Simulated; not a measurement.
# A run on Ti$_{6}$O that went wrong

Intended: Ti$_{6}$O, PBE, plane waves and PAW. The input:

```yaml
crystal:
  lattice:
    - [9.69429862, 0.0, 0.0]
    - [-4.84714931, 8.3955088768, 0.0]
    - [0.0, 0.0, 8.9573054007]
  atoms:
    - { symbol: Ti, position: [0.333, 0.0, 0.25] }
    - { symbol: Ti, position: [0.0, 0.333, 0.25] }
    - { symbol: Ti, position: [0.667, 0.667, 0.25] }
    - { symbol: Ti, position: [0.0, 0.667, 0.75] }
    - { symbol: Ti, position: [0.667, 0.0, 0.75] }
    - { symbol: Ti, position: [0.333, 0.333, 0.75] }
    - { symbol: O, position: [0.0, 0.0, 0.0] }
basis:
  ecutwfc: 420
kpoints:
  mp_grid: { grid: [3, 3, 4] }
hamiltonian:
  xc: pbe
scf:
  occupations: { method: gaussian, width: 0.1 }
  max_iter: 55
output:
  forces: true
  stress: true
  eigenvalues: true
```

Command:

```bash
dft run input.yaml --threads 2 --pin off --max-ram 5120MiB --backend cpu --events-out ev --progress --plain --runs-dir out
```

Output, shortened (HF is the Harris–Foulkes energy, dr2 the density residual in eV):

```text
band count auto-derived: 64, from the close of a first SCF at 47 (N_el = 78.0; filled up to band 39; 47 by the electrons, moments and atoms)
Pseudopotential: Ti, paw, valence charge 12, recommended cutoff 420 eV (normal)
Pseudopotential: O, paw, valence charge 6, recommended cutoff 420 eV (normal)
Crystal: 7 atoms, lattice volume = 729.022 Å³
Basis set: ecut = 420 eV, 14117 PW (Γ), exchange–correlation on 144×144×120 points (8 copies of the dense FFT grid, shifted against one another)
Bands: 47, of which v1, the nominal top of the filled ones, is band 39 counted from 1 (38 counted from 0)
Symmetry: 12 space group operations
Space group: P-31m (ITA 162), of the structure as read, at distance tolerance 9.0e-5 Å
k-points: 10 of 36
Initial density: superposition of atomic densities, corrected by the library's trained network
SCF iter   1: HF=-15525.687565 eV  Δρ=4.86e-2  dr2=3.89e1
SCF iter   2: HF=-15525.673312 eV  Δρ=2.83e-2  dr2=3.22e0
SCF iter   3: HF=-15525.332031 eV  Δρ=1.29e-2  dr2=1.85e0
SCF iter   4: HF=-15525.258286 eV  Δρ=7.08e-3  dr2=7.29e-1
   ...
SCF iter  51: HF=-15525.357144 eV  Δρ=6.52e-6  dr2=2.41e-7
SCF iter  52: HF=-15525.357144 eV  Δρ=6.25e-6  dr2=1.62e-7
SCF iter  53: HF=-15525.357189 eV  Δρ=4.30e-5  dr2=5.18e-6  recentre
Error: did not converge after 53 iterations: dr2 = 5.18e-6 (threshold 1.00e-7), under the density mixer `msr1`, which `scf.mixing.algorithm: auto` chose by the deck's other keys (type `scf.mixing.algorithm: msr1` to keep it); raise `scf.max_iter`, which need not help a stalled SCF …
```

Task: Why did this happen?

Result: The fault is lattice vectors in bohr read as angstrom. Every length is 1.89 times too long, so the atoms are nearly free. The cure is the vectors in angstrom.

Fix (which also takes the mesh and iteration limit of the reference run):

```diff
 crystal:
   lattice:
-    - [9.69429862, 0.0, 0.0]
-    - [-4.84714931, 8.3955088768, 0.0]
-    - [0.0, 0.0, 8.9573054007]
+    - [5.1299998608, 0.0, 0.0]
+    - [-2.5649999304, 4.4427102009, 0.0]
+    - [0.0, 0.0, 4.74]
 kpoints:
-  mp_grid: { grid: [3, 3, 4] }
+  mp_grid: { grid: [12, 12, 8] }
 scf:
-  max_iter: 55
```

The mended run converges, with no gap, a largest force of 0.486 eV/Å.

The mended run took 50 s on 2 threads of Intel(R) Xeon(R) Processor @ 2.50GHz (Skylake/Cascade Lake), on a shared host, peak memory 0.73 GiB.